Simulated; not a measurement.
Input and command of a plane-wave DFT calculation:

```yaml
crystal:
  lattice:
    - [0.0, 2.0476757528, 2.073595699]
    - [2.0995156452, 0.0, 2.073595699]
    - [2.0995156452, 2.0476757528, 0.0]
  atoms:
    - { symbol: Ag, position: [0.0, 0.0, 0.0] }
basis:
  ecutwfc: 420
kpoints:
  mp_grid: { grid: [24, 24, 24] }
hamiltonian:
  xc: pbe
scf:
  occupations: { method: gaussian, width: 0.15 }
output:
  forces: true
  stress: true
  eigenvalues: true
  write_density: true
  write_potential: true
  elf: true
  volumetric_format: npy
```

```bash
dft run input.yaml --threads 1 --pin off --max-ram 2560MiB --backend cpu --events-out ev --progress --plain --runs-dir out
```

Processor: Arm Neoverse V2, 1 thread, on a host shared with other jobs.

Task: Estimate time, memory and problem size.

Result: About 27 s on 1 thread of Arm Neoverse V2 (shared host), peak memory 0.66 GiB. It solves 14 bands at 1963 k points (the mesh reduced by symmetry) with about 339 plane waves, in 6 SCF iterations.
